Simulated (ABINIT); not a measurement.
# MgAu (Pm-3m) in ABINIT: a series of runs

One crystal, MgAu, is run at these levels: LDA, PBE; tasks: optical spectrum, positron lifetime, phonons.

Program: ABINIT 10.8.3 (patched build). These are calculated values, not measurements. Logs are shortened: lines on timing, memory, paths and dates and some standing lists are left out, and cuts for length are marked. The log counts tension as positive stress, the text compression.

### 1 Starting point

Symmetry: Pm-3m, No. 221, cubic system. Conventional cell: a = 3.259 Å, b = 3.259 Å, c = 3.259 Å, α = 90.00°, β = 90.00°, γ = 90.00°. Au (site symmetry m-3m) is surrounded by 8 Mg at 2.82 Å. Mg (site symmetry m-3m) has 8 Au at 2.82 Å as nearest neighbours.

### 2 Optical spectrum, LDA

Input file run.abi:

```
ndtset 3

pp_dirpath "./"
pseudos "Au.upf, Mg.upf"

acell 3*1.0 Angstrom
rprim
     3.2590000000     0.0000000000     0.0000000000
     0.0000000000     3.2590000000     0.0000000000
     0.0000000000     0.0000000000     3.2590000000
ntypat 2
znucl 79 12
natom 2
typat 1 2
xred
            0.0            0.0            0.0
            1/2            1/2            1/2

ecut 40.0

ngkpt 12 12 12
nshiftk 1
shiftk 0.5 0.5 0.5
istwfk *1

ixc 7

occopt 3
tsmear 0.1 eV

nstep 80

iomode 3
prteig 0
prtebands 0

nband1 19
tolvrs1 1.0e-12
prtden1 1
prtwf1 0
kptopt1 1

iscf2 -3
getden2 1
nband2 24
nbdbuf2 4
tolwfr2 1.0e-12
nstep2 120
prtden2 0
kptopt2 1

optdriver3 8
wfk_task3 "wfk_optics_fullbz"
getwfk3 2
nband3 20
kptopt3 1
prtevk3 1
inclvkb3 2
```

Input file optic.abi:

```
&FILES
 ddkfile_1 = 'runo_DS3_1_EVK.nc',
 ddkfile_2 = 'runo_DS3_2_EVK.nc',
 ddkfile_3 = 'runo_DS3_3_EVK.nc',
 wfkfile = 'runo_DS3_WFK.nc'
/
&PARAMETERS
 broadening = 0.007350,
 domega = 0.002,
 maxomega = 0.8,
 scissor = 0.000000,
 tolerance = 0.002
/
&COMPUTATIONS
 num_lin_comp = 1,
 lin_comp = 11,
 num_nonlin_comp = 0
/
```

Potentials or basis: PseudoDojo NC SR LDA v0.4.1 standard.

Command:

```sh
$ abinit run.abi > log 2>&1
$ optic optic.abi > optic.log 2>&1
```

run.abo:

```text
.Version 10.8.3 of ABINIT
 DATASET    1 : space group Pm -3 m (#221); Bravais cP (primitive cubic)
================================================================================
 Values of the parameters that define the memory need for DATASET  1.
     intxc =       0    ionmov =       0      iscf =       7    lmnmax =       7
     lnmax =       7     mgfft =      36  mpssoang =       4    mqgrid =    3001
     natom =       2  nloc_mem =       1    nspden =       1   nspinor =       1
    nsppol =       1      nsym =      48    n1xccc =    2501    ntypat =       2
    occopt =       3   xclevel =       1
       mpw =        2852          nfft =       46656          nkpt =          56
================================================================================
================================================================================
[... 13 lines left out ...]
 DATASET    3 : space group Pm -3 m (#221); Bravais cP (primitive cubic)
================================================================================
 Values of the parameters that define the memory need for DATASET  3.
     intxc =       0    ionmov =       0      iscf =       7    lmnmax =       7
     lnmax =       7     mgfft =      36  mpssoang =       4    mqgrid =    3001
     natom =       2  nloc_mem =       1    nspden =       1   nspinor =       1
    nsppol =       1      nsym =      48    n1xccc =    2501    ntypat =       2
    occopt =       3   xclevel =       1
       mpw =        2852          nfft =       46656          nkpt =          56
================================================================================
================================================================================

--------------------------------------------------------------------------------
------------- Echo of variables that govern the present computation ------------
--------------------------------------------------------------------------------
 -outvars: echo values of preprocessed input variables --------
            acell      1.8897261259E+00  1.8897261259E+00  1.8897261259E+00 Bohr
              amu      1.96966540E+02  2.43050000E+01
             ecut      4.00000000E+01 Hartree
           getden1          0
           getden2          1
           getden3          0
           getwfk1          0
           getwfk2          0
           getwfk3          2
             iscf1          7
             iscf2         -3
             iscf3          7
              ixc           7
           jdtset        1    2    3
                       outvar_i_n : Printing only first  50 k-points.
         kptrlatt       12    0    0      0   12    0      0    0   12
          kptrlen      7.39034093E+01
            natom           2
            nband1         19
            nband2         24
            nband3         20
           nbdbuf1          0
           nbdbuf2          4
           nbdbuf3          0
           ndtset           3
            ngfft          36      36      36
             nkpt          56
            nstep1         80
            nstep2        120
            nstep3         80
             nsym          48
           ntypat           2
                       prtocc : prtvol=0, do not print more k-points.
                       prtocc : prtvol=0, do not print more k-points.
                       prtocc : prtvol=0, do not print more k-points.
           occopt           3
        optdriver1          0
        optdriver2          0
        optdriver3          8
           prtden1          1
           prtden2          0
           prtden3          1
        prtebands           0
           prteig           0
           prtevk1          0
           prtevk2          0
           prtevk3          1
            prtwf1          0
            prtwf2          1
            prtwf3          1
            rprim      3.2590000000E+00  0.0000000000E+00  0.0000000000E+00
                       0.0000000000E+00  3.2590000000E+00  0.0000000000E+00
                       0.0000000000E+00  0.0000000000E+00  3.2590000000E+00
           shiftk      5.00000000E-01  5.00000000E-01  5.00000000E-01
          spgroup         221
           tolvrs1     1.00000000E-12
           tolvrs2     0.00000000E+00
           tolvrs3     0.00000000E+00
           tolwfr1     0.00000000E+00
           tolwfr2     1.00000000E-12
           tolwfr3     0.00000000E+00
           tsmear      3.67493222E-03 Hartree
            typat      1  2
         wfk_task1          0
         wfk_task2          0
         wfk_task3          7
                       outvars : Printing only first  50 k-points.
[... 216 lines left out ...]

     iter   Etot(hartree)      deltaE(h)  residm     vres2
 Non-SCF case, kpt    1 (  0.04167  0.04167  0.04167), residuals and eigenvalues=
  5.74E-13  8.13E-13  4.08E-13  4.01E-13  9.27E-13  1.39E-13  3.66E-13  3.80E-13
  9.21E-13  3.08E-13  5.60E-13  9.77E-13  5.26E-13  2.83E-13  3.30E-13  3.03E-13
  2.88E-13  7.22E-13  4.04E-13  1.16E-13  4.88E-10  6.12E-09  1.03E-07  4.17E-05
 -3.5712E+00 -2.4205E+00 -1.7779E+00 -1.7779E+00 -1.7779E+00 -1.2235E+00
 -1.2235E+00 -1.2235E+00  4.5024E-03  1.2637E-01  1.2637E-01  1.8953E-01
  1.8971E-01  1.8971E-01  5.2716E-01  5.2818E-01  5.2818E-01  6.7952E-01
  6.7952E-01  7.2263E-01  9.6468E-01  9.6468E-01  9.8271E-01  1.0227E+00
 prteigrs : prtvol=0 or 1, do not print more k-points.

--- !ResultsGS
iteration_state: {dtset: 2, }
comment   : Summary of ground state results
lattice_vectors:
- [  6.1586174,   0.0000000,   0.0000000, ]
- [  0.0000000,   6.1586174,   0.0000000, ]
- [  0.0000000,   0.0000000,   6.1586174, ]
lattice_lengths: [   6.15862,    6.15862,    6.15862, ]
lattice_angles: [ 90.000,  90.000,  90.000, ] # degrees, (23, 13, 12)
lattice_volume:   2.3358755E+02
convergence: {deltae:  0.000E+00, res2:  0.000E+00, residm:  9.973E-13, diffor:  0.000E+00, }
etotal    :  -2.06879745E+02
entropy   :   0.00000000E+00
fermie    :   3.36729176E-01
cartesian_stress_tensor: null
pressure_GPa: null
xred      :
- [  0.0000E+00,   0.0000E+00,   0.0000E+00, Au]
- [  5.0000E-01,   5.0000E-01,   5.0000E-01, Mg]
cartesian_forces: null
force_length_stats: {min: null, max: null, mean: null, }
...

 Integrated electronic density in atomic spheres:
 ------------------------------------------------
 Atom  Sphere_radius  Integrated_density
    1        2.00000         15.56593374
    2        2.00000          8.32734072
================================================================================

 ----iterations are completed or convergence reached----

 Mean square residual over all n,k,spin=   40.452E-14; max=  99.727E-14
 reduced coordinates (array xred) for    2 atoms
       0.000000000000      0.000000000000      0.000000000000
       0.500000000000      0.500000000000      0.500000000000

 cartesian coordinates (angstrom) at end:
    1      0.00000000000000     0.00000000000000     0.00000000000000
    2      1.62950000000000     1.62950000000000     1.62950000000000
 length scales=  1.889726125908  1.889726125908  1.889726125908 bohr
              =  1.000000000000  1.000000000000  1.000000000000 angstroms
 Eigenvalues (hartree) for nkpt=  56  k points:
 kpt#   1, nband= 24, wtk=  0.00463, kpt=  0.0417  0.0417  0.0417 (reduced coord)
  -3.57118   -2.42049   -1.77792   -1.77792   -1.77792   -1.22353   -1.22353   -1.22353
   0.00450    0.12637    0.12637    0.18953    0.18971    0.18971    0.52716    0.52818
   0.52818    0.67952    0.67952    0.72263    0.96468    0.96468    0.98271    1.02275
      occupation numbers for kpt#   1
   2.00000    2.00000    2.00000    2.00000    2.00000    2.00000    2.00000    2.00000
   2.00000    2.00000    2.00000    2.00000    2.00000    2.00000    0.00000    0.00000
   0.00000    0.00000    0.00000    0.00000    0.00000    0.00000    0.00000    0.00000
 prteigrs : prtvol=0 or 1, do not print more k-points.

--- !EnergyTerms
iteration_state     : {dtset: 2, }
comment             : Components of total free energy in Hartree
kinetic             :  7.62304352111384E+01
hartree             :  4.92492136595565E+01
xc                  : -3.28491798455633E+01
Ewald energy        : -1.30932780062114E+02
psp_core            :  5.15089884759677E+00
local_psp           : -1.57831215161922E+02
non_local_psp       : -1.58963841333032E+01
internal            : -2.06879011484611E+02
'-kT*entropy'       : -7.33778291336265E-04
total_energy        : -2.06879745262902E+02
...

--- !EnergyTermsDC
iteration_state     : {dtset: 2, }
comment             : '"Double-counting" decomposition of free energy'
band_energy         : -2.77979156175272E+01
Ewald energy        : -1.30932780062114E+02
psp_core            :  5.15089884759677E+00
xc_dc               : -5.32992145421942E+01
internal            : -2.06879011374238E+02
'-kT*entropy'       : -7.33778291336265E-04
total_energy_dc     : -2.06879745152530E+02
...

================================================================================
== DATASET  3 ==================================================================

--- !DatasetInfo
iteration_state: {dtset: 3, }
dimensions: {natom: 2, nkpt: 56, mband: 20, nsppol: 1, nspinor: 1, nspden: 1, mpw: 2852, }
cutoff_energies: {ecut:  40.0, pawecutdg:  -1.0, }
electrons: {nelect:   2.90000000E+01, charge:   0.00000000E+00, occopt:   3.00000000E+00, tsmear:   3.67493222E-03, }
meta: {optdriver: 8, wfk_task: 7, }
...

 mkfilename : getwfk/=0, take file _WFK from output of DATASET   2.

 Exchange-correlation functional for the present dataset will be:
  LDA: Perdew-Wang 92 LSD fit to Ceperley-Alder data - ixc=7
  J.P.Perdew and Y.Wang, PRB 45, 13244 (1992)

--------------------------------------------------------------------------------

 Computation of velocity matrix elements (DDK)

 Parameters extracted from the Abinit header:
    ecut:     40.0
    nkpt:    1728
    mband:   24
    nsppol:  1
    nspinor: 1
    useylm:  0
    inclvkb: 2
    bmin: 1, bmax: 24
    Computing diagonal and off-diagonal matrix elements
    Between band index bmin: 1, bmax: 24

== END DATASET(S) ==============================================================
================================================================================

 -outvars: echo values of variables after computation  --------
            acell      1.8897261259E+00  1.8897261259E+00  1.8897261259E+00 Bohr
           etotal1    -2.0687974515E+02
           etotal2    -2.0687974515E+02
           etotal3     0.0000000000E+00
            fcart1    -0.0000000000E+00 -0.0000000000E+00 -0.0000000000E+00
                      -0.0000000000E+00 -0.0000000000E+00 -0.0000000000E+00
            fcart3     0.0000000000E+00  0.0000000000E+00  0.0000000000E+00
                       0.0000000000E+00  0.0000000000E+00  0.0000000000E+00
            rprim      3.2590000000E+00  0.0000000000E+00  0.0000000000E+00
                       0.0000000000E+00  3.2590000000E+00  0.0000000000E+00
                       0.0000000000E+00  0.0000000000E+00  3.2590000000E+00
           strten1     1.2098415835E-04  1.2098415835E-04  1.2098415835E-04
                       0.0000000000E+00  0.0000000000E+00  0.0000000000E+00
           strten3     0.0000000000E+00  0.0000000000E+00  0.0000000000E+00
                       0.0000000000E+00  0.0000000000E+00  0.0000000000E+00
           xangst      0.0000000000E+00  0.0000000000E+00  0.0000000000E+00
                       1.6295000000E+00  1.6295000000E+00  1.6295000000E+00
             xred      0.0000000000E+00  0.0000000000E+00  0.0000000000E+00
                       5.0000000000E-01  5.0000000000E-01  5.0000000000E-01
 Calculation completed.
```

It took 4.4 min on 1 thread of Arm Neoverse V1, shared host; peak memory 2 GiB.

Results:

| Quantity | Value |
| --- | --- |
| Free energy | -5629.4847 eV |
| Pressure | -3.6 GPa |

Dielectric function (mean over the directions given):
```
energy (eV)  real part  imaginary part
       0.33      31.19            5.41
       0.98      11.90           25.97
       1.63      -2.99           14.99
       2.29      -3.22            9.44
       2.94      -2.74            2.48
       3.70       1.42            1.64
       4.35       2.08            2.48
       5.01       1.90            3.23
       5.66       1.16            3.35
       6.31       1.12            2.30
       7.08       1.12            2.58
       7.73       1.14            1.96
       8.38       1.49            2.30
       9.03       1.07            2.12
       9.69       1.19            2.14
      10.45       0.90            2.45
      11.10       0.56            2.16
      11.76       0.59            1.99
      12.41       0.43            1.96
      13.06       0.18            1.88
      13.82       0.11            1.49
      14.48       0.20            1.29
      15.13       0.41            1.22
      15.78       0.28            1.20
      16.44       0.34            1.14
      17.20       0.25            1.01
      17.85       0.19            1.05
      18.50       0.26            0.84
      19.16       0.22            0.81
      19.92       0.42            0.68
```

Caveat: the intraband (Drude) term is left out; spectra need much finer meshes, so this one isn't converged; independent-particle spectra lack excitons. Spin-orbit coupling is left out, which matters for the levels of Au.

(Part 1 of 2 ends here.)
